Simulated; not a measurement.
Set up this calculation, as the native input.

```
Task                                : band structure
Functional                          : HSE06
Potentials or basis                 : built-in PAW
Cutoff                              : 420 eV (not typed: the program's choice for these potentials)
k mesh                              : 6 × 6 × 4
Occupations                         : fermi-dirac, width 0.05 eV
Spin                                : no spin polarisation
Path                                : [["G", "X", "M", "G", "Z", "R", "A", "Z"], ["X", "R"], ["M", "A"]]
Points for each segment of the path : 4
```

Crystal: CaHBr.

```
Br Ca H
1.0
     3.85800    0.00000    0.00000
     0.00000    3.85800    0.00000
     0.00000    0.00000    7.91100
Br Ca H
2 2 2
Direct
  0.50000 0.00000 0.33000
  0.00000 0.50000 0.67000
  0.50000 0.00000 0.86000
  0.00000 0.50000 0.14000
  0.50000 0.50000 0.00000
  0.00000 0.00000 0.00000
```

The input as run:

input

```
crystal:
  lattice:
    - [3.858, 0.0, 0.0]
    - [0.0, 3.858, 0.0]
    - [0.0, 0.0, 7.911]
  atoms:
    - { symbol: Br, position: [0.5, 0.0, 0.33] }
    - { symbol: Br, position: [0.0, 0.5, 0.67] }
    - { symbol: Ca, position: [0.5, 0.0, 0.86] }
    - { symbol: Ca, position: [0.0, 0.5, 0.14] }
    - { symbol: H, position: [0.5, 0.5, 0.0] }
    - { symbol: H, position: [0.0, 0.0, 0.0] }
hamiltonian:
  xc: hse06
  pseudopotentials: { kind: paw }
kpoints:
  mp_grid: { grid: [6, 6, 4] }
  band_path:
    path:
      - [[0.0, 0.0, 0.0], [0.0, 0.5, 0.0], [0.5, 0.5, 0.0], [0.0, 0.0, 0.0], [0.0, 0.0, 0.5], [0.0, 0.5, 0.5], [0.5, 0.5, 0.5], [0.0, 0.0, 0.5]]
      - [[0.0, 0.5, 0.0], [0.0, 0.5, 0.5]]
      - [[0.5, 0.5, 0.0], [0.5, 0.5, 0.5]]
    npoints: 4
scf:
  occupations: { method: fermi_dirac, width: 0.05 }
  n_extra_bands: 15
output:
  forces: true
  stress: true
  eigenvalues: true
  fatbands: false
  write_density: true
  write_potential: true
  elf: true
  volumetric_format: npy
```

It gave:

```
Pressure                : 1.0 GPa
Largest force           : 1.241 eV/Å
Band gap on the k mesh  : 4.86 eV, indirect (least direct gap 5.30 eV)
Band gap along the path : 4.86 eV, indirect (least direct gap 5.30 eV)
```

Caveat: the PAW data sets come from PBE, with cores solved anew for the run's functional, which leaves a small shift of forces and pressure; forces of over 1 eV/Å show positions far from the minimum, so gaps and moduli don't describe the material at rest; the thresholds are loose for stress.

It took 89 s on 1 × NVIDIA H100 80GB HBM3 with 2 threads of AMD EPYC 7R13 Processor (Zen 3), on a shared host, peak memory 3.2 GiB.
